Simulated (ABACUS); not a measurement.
# In2Pt (Damiaoite) (Fm-3m) in ABACUS: equation of state, part 2 of 2

ABACUS 3.10.1. The steps go on from the part before.

### Step 6. Equation of state, PBEsol, 21.91 Å³/atom (volume scaled by 1.02)

Input file INPUT:

```
INPUT_PARAMETERS
suffix              In2Pt
calculation         scf
basis_type          pw
pseudo_dir          ./
symmetry            1
dft_functional      pbesol
ecutwfc             84
pseudo_rcut         7
nspin               1
nbands              27
ks_solver           dav
smearing_method     fd
smearing_sigma      0.00367493
scf_thr             1e-08
scf_nmax            100
mixing_type         broyden
mixing_beta         0.7
cal_force           1
cal_stress          1
kpar                4
```

Input file STRU:

```
ATOMIC_SPECIES
Pt 195.0840 Pt.upf
In 114.8180 In.upf

LATTICE_CONSTANT
1.8897261246

LATTICE_VECTORS
0.0000000000 3.2030734618 3.2030734618
3.2030734618 0.0000000000 3.2030734618
3.2030734618 3.2030734618 0.0000000000

ATOMIC_POSITIONS
Direct

Pt
0.0
1
0.0000000000 0.0000000000 0.0000000000 1 1 1

In
0.0
2
0.7500000000 0.7500000000 0.7500000000 1 1 1
0.2500000000 0.2500000000 0.2500000000 1 1 1
```

Input file KPT:

```
K_POINTS
0
Gamma
7 7 7 0 0 0
```

Potentials or basis: PseudoDojo NC SR 0.4.1 PBEsol standard, plane waves.

Command:

```console
OMP_NUM_THREADS=1 mpirun -np 4 abacus > log
```

running log:

```text
ABACUS v3.10.1

               Atomic-orbital Based Ab-initio Computation at UStc

 ------------------------------------------------------------------------------------

 READING GENERAL INFORMATION
                           global_out_dir = OUT.In2Pt/
                           global_in_card = INPUT
                               pseudo_dir = ./
                              orbital_dir =
                                    DSIZE = 4
                                    GSIZE = 1

 READING UNITCELL INFORMATION
                                    ntype = 2
                  lattice constant (Bohr) = 1.88973
              lattice constant (Angstrom) = 1

 READING ATOM TYPE 1
                               atom label = Pt
                      L=0, number of zeta = 1
                      L=1, number of zeta = 1
[... 361 lines left out ...]
       1       -85.0810     0.00583090
       2       -39.2072     0.00583090
       3       -39.2072     0.00583090
       4       -39.2072     0.00583090
       5       -1.31405     0.00583090
       6       -1.31405     0.00583090
[... 135 lines left out ...]
      26        18.5904    1.29291e-47
      27        19.6057    1.96182e-56

------------------------------------------------------------------------------------------
 TOTAL-FORCE (eV/Angstrom)
------------------------------------------------------------------------------------------
                       Pt1         0.0000000000         0.0000000000         0.0000000000
                       In1         0.0000000000         0.0000000000         0.0000000000
                       In2         0.0000000000         0.0000000000         0.0000000000
------------------------------------------------------------------------------------------

----------------------------------------------------------------
 TOTAL-STRESS (KBAR)
----------------------------------------------------------------
       -14.0512155584        -0.0000000000         0.0000000000
        -0.0000000000       -14.0512155584         0.0000000000
        -0.0000000000         0.0000000000       -14.0512155584
----------------------------------------------------------------
 TOTAL-PRESSURE: -14.051216 KBAR

 --------------------------------------------
 !FINAL_ETOT_IS -7162.1374090050503582 eV
 --------------------------------------------
```

stdout:

```text
ABACUS v3.10.1

               Atomic-orbital Based Ab-initio Computation at UStc

%%%%%%%%%%%%%%%%%%%%%%%%%%%%%%%%%%%%%%%%%%%%%%%%%%%%%%%%%%%%%%%%%%%%%%%%%%%%%%%%%%%%%%%%%%%%%%%%%%%%%%%%%
 Warning: the number of valence electrons in pseudopotential > 10 for Pt: [Xe] 4f14 5d9 6s1
[... 35 lines left out ...]
 TOTAL-STRESS (KBAR)
----------------------------------------------------------------
       -14.0512155584        -0.0000000000         0.0000000000
        -0.0000000000       -14.0512155584         0.0000000000
        -0.0000000000         0.0000000000       -14.0512155584
----------------------------------------------------------------
 TOTAL-PRESSURE: -14.051216 KBAR
```

What came out:

- Free energy: -7162.1374 eV
- Pressure: -1.4 GPa
- Band gap on the k mesh: none (metal or under the smearing width)

### Step 7. Equation of state, PBEsol, 22.34 Å³/atom (volume scaled by 1.04)

INPUT is that of step 6.

Edit STRU of step 6 so:

```diff
@@ -8,5 +8,5 @@
 LATTICE_VECTORS
-0.0000000000 3.2030734618 3.2030734618
-3.2030734618 0.0000000000 3.2030734618
-3.2030734618 3.2030734618 0.0000000000
+0.0000000000 3.2238732230 3.2238732230
+3.2238732230 0.0000000000 3.2238732230
+3.2238732230 3.2238732230 0.0000000000
```

KPT is that of step 6.

Command:

```console
OMP_NUM_THREADS=1 mpirun -np 4 abacus > log
```

The run converged. Its results:

```yaml
Free_energy: -7162.1186 eV
Pressure: -3.3 GPa
Band_gap_on_the_k_mesh: none (metal or under the smearing width)
```

### Step 8. Equation of state, PBEsol, 22.77 Å³/atom (volume scaled by 1.06)

INPUT is that of step 7.

Edit STRU of step 7 so:

```diff
@@ -8,5 +8,5 @@
 LATTICE_VECTORS
-0.0000000000 3.2238732230 3.2238732230
-3.2238732230 0.0000000000 3.2238732230
-3.2238732230 3.2238732230 0.0000000000
+0.0000000000 3.2444080009 3.2444080009
+3.2444080009 0.0000000000 3.2444080009
+3.2444080009 3.2444080009 0.0000000000
```

KPT is that of step 7.

Command:

```console
OMP_NUM_THREADS=1 mpirun -np 4 abacus > log
```

It converged, with:

* Free energy: -7162.0856 eV
* Pressure: -4.9 GPa
* Band gap on the k mesh: none (metal or under the smearing width)

### Step 9. Equation of state, PBEsol

Potentials or basis: PseudoDojo NC SR 0.4.1 PBEsol standard, plane waves.

No new run: the results of the series are fitted here.

Results:

```yaml
Equilibrium_volume: 21.62 Å³/atom
Bulk_modulus: 109 GPa
Pressure_derivative_of_the_bulk_modulus: 5.2
```

Energy against volume, from the lowest point:
```csv
volume (Å³/atom),energy (meV/atom)
20.190,36.73
20.620,17.06
21.049,5.11
21.479,0.00
21.908,0.94
22.338,7.22
22.767,18.22
```

The run has no spin-orbit coupling, so splittings on Pt are missing. Zero-point motion and thermal expansion aren't in these numbers.
